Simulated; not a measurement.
MoN (P6_3/mmc)

All numbers below come from DFT PBE, scalar-relativistic, plane waves, PAW.

Cutoff 420 eV; k points 18×18×8 on the computed 4-atom cell (Γ-centred); Gaussian smearing, width 0.10 eV; no spin polarisation.

The structure is relaxed at this level of theory with its symmetry kept. Whether it is the stable form of this composition wasn't checked.

```
Mo N
1.0
     2.85921    0.00000    0.00000
    -1.42960    2.47615    0.00000
     0.00000    0.00000    5.68472
Mo N
2 2
Direct
  0.00000 0.00000 0.00000
  0.00000 0.00000 0.50000
  0.66667 0.33333 0.25000
  0.33333 0.66667 0.75000
```

```json
{
  "Space group": "P6_3/mmc (No. 194)",
  "Volume per atom": "67.9 bohr³",
  "Formation energy from the elements' standard states (uncorrected)": "-0.386 eV/atom",
  "Kohn–Sham band gap": "none (metal)",
  "Density of states at the Fermi level": "1.89 states/eV per cell",
  "Löwdin character within 0.5 eV of the Fermi level": "Mo 4d 78 %, N 2p 18 %",
  "Bader charges (e)": "Mo (2 in the cell) 1.42, N (2 in the cell) -1.42"
}
```

A ferromagnetic start lost its moments in a first run, so spin was left out; other magnetic orders weren't tried.

Cost: 1 run of about 0.55 core-minutes, on Intel Xeon 6975P-C (Granite Rapids) (shared hosts).